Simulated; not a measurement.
# SiO₂: a line through a two-coordinate scan

One table from this session's results is given with a row withheld; the runs are named, their logs left out.

Method: DFT PBEsol, scalar-relativistic, plane waves, PAW.

16 further runs of the same task are left out: 16 set aside as unsound or not needed. Runs told in other sessions of the task aren't counted.

## The starting structure

The structure is trigonal, space group P3_121 (No. 152). The conventional cell has a = 4.951 Å, b = 4.951 Å, c = 5.443 Å, α = 90.00°, β = 90.00°, γ = 120.00°. Si (site symmetry 2) is surrounded by 4 O at 1.62 Å. Around O (site symmetry 1) lie 2 Si at 1.62 Å.

As a file:

```cif
data_structure
_symmetry_space_group_name_H-M 'P 1'
_symmetry_Int_Tables_number 1
_cell_length_a 4.9509
_cell_length_b 4.9509
_cell_length_c 5.4430
_cell_angle_alpha 90.000
_cell_angle_beta 90.000
_cell_angle_gamma 120.000
_cell_volume 115.54
loop_
_atom_site_label
_atom_site_type_symbol
_atom_site_fract_x
_atom_site_fract_y
_atom_site_fract_z
_atom_site_occupancy
Si1 Si 0.47057 0.00000 0.33333 1
Si2 Si 0.00000 0.47057 0.66667 1
Si3 Si 0.52943 0.52943 0.00000 1
O1 O 0.41263 0.26664 0.21425 1
O2 O 0.73336 0.14600 0.54758 1
O3 O 0.85400 0.58737 0.88092 1
O4 O 0.26664 0.41263 0.78575 1
O5 O 0.14600 0.73336 0.45242 1
O6 O 0.58737 0.85400 0.11908 1
```

This cell was relaxed beforehand with the same method: volume 12.84 Å³/atom, gap on the mesh 5.72 eV.

## The scan

The energy is mapped over volume and the cell's shape.

The axes are (1) volume per atom: 7 values from 11.30 to 14.38 Å³; (2) c/a of the conventional cell: 7 values from 1.015 to 1.191.

Nothing else is relaxed (fractional coordinates fixed). Energies count from the relaxed crystal. Points are written as (first, second).

Set-up of the first run:

The input, input.yaml:

```yaml
crystal:
  lattice:
    - [4.7867744988, 0.0, 0.0]
    - [-2.3933872494, 4.1454683182, 0.0]
    - [0.0, 0.0, 5.1237634235]
  atoms:
    - { symbol: Si, position: [0.4705729289, 0.0, 0.3333333333] }
    - { symbol: Si, position: [0.0, 0.4705729289, 0.6666666667] }
    - { symbol: Si, position: [0.5294270711, 0.5294270711, 0.0] }
    - { symbol: O, position: [0.4126348346, 0.2666388283, 0.2142498562] }
    - { symbol: O, position: [0.7333611717, 0.1459960063, 0.5475831895] }
    - { symbol: O, position: [0.8540039937, 0.5873651654, 0.8809165228] }
    - { symbol: O, position: [0.2666388283, 0.4126348346, 0.7857501438] }
    - { symbol: O, position: [0.1459960063, 0.7333611717, 0.4524168105] }
    - { symbol: O, position: [0.5873651654, 0.8540039937, 0.1190834772] }
basis:
  ecutwfc: 520.0
kpoints:
  mp_grid: { grid: [6, 6, 6] }
hamiltonian:
  xc: pbesol
  pseudopotentials: { kind: paw, paw: { folder: soft_1 } }
scf:
  occupations: { method: gaussian, width: 0.05 }
output:
  forces: true
  stress: true
  eigenvalues: true
```

Started as:

```bash
> dft run input.yaml --threads 2 --pin off --max-ram 4096MiB --backend cpu --events-out ev --progress --plain --runs-dir out
```

Steps of the session up to this table: Point (11.30 Å³, 1.070); The run at (11.81 Å³, 1.070); Point (12.32 Å³, 1.070); Point (12.84 Å³, 1.070); Point (13.35 Å³, 1.070); The run at (14.38 Å³, 1.070).

One table of the session follows, with a row left open; its other results are not shown here.

```
volume per atom (Å³)  energy (meV/atom)  slope (meV/atom per Å³)  pressure (GPa)  band gap on the k-mesh (eV)  largest force on an atom (eV/Å)
               11.30                138                     −195            31.2                         6.51                             1.75
               11.81                  ?                        ?               ?                            ?                                ?
               12.32                 16                      −53             8.4                         5.98                             0.65
               12.84                2.6                        0             0.0                         5.70                             0.42
               13.35                 14                       42            −6.8                         5.40                             0.56
               13.87                 45                       77           −12.4                         5.10                             0.82
               14.38                 92                      105           −16.9                         4.78                             1.07
```

**Question.** Estimate the row for volume per atom (Å³) = 11.81.

Worked estimate for «energy (meV/atom)». A straight line through the neighbours (11.30, 138) and (12.32, 16) gives 138 + (16 − 138) × (11.81 − 11.30) / (12.32 − 11.30) = 77; a parabola fitted to 3 rows on both sides gives 61.

**Answer.** energy (meV/atom): 58; slope (meV/atom per Å³): −116; pressure (GPa): 18.7; band gap on the k-mesh (eV): 6.25; largest force on an atom (eV/Å): 1.13. In «energy (meV/atom)» the line misses by +19 and the parabola by +3.

Energies count from the relaxed crystal. Rows without a step come from runs not printed here or follow by symmetry. Slopes come from the forces (and the stress, where the cell changes), not from differences of energies.

V·d²E/dV² there is about 190 GPa, a bulk modulus under this line's constraint. The well is lopsided: two grid steps out, the energy rises by 56 meV/atom towards smaller values and 42 meV/atom towards larger ones. The highest point computed, at 11.30 Å³, lies 135 meV/atom above the lowest. A rigid map gives upper bounds: relaxing the other coordinates can only lower a point.

Limits of these values: Warnings in the runs' records: pseudo functional mismatch.

Timing: 8 timed runs behind this (inputs of 9 atoms) took 14 s to 13 min of wall time each (median 15 s), on 2 threads of Arm Neoverse N1. Among them: PBEsol single point (6 runs), 14 to 16 s each; PBEsol cell relaxation, 67 s. The times give a sense of scale, and aren't a controlled comparison. The hosts were shared with other jobs. The program was a development build.
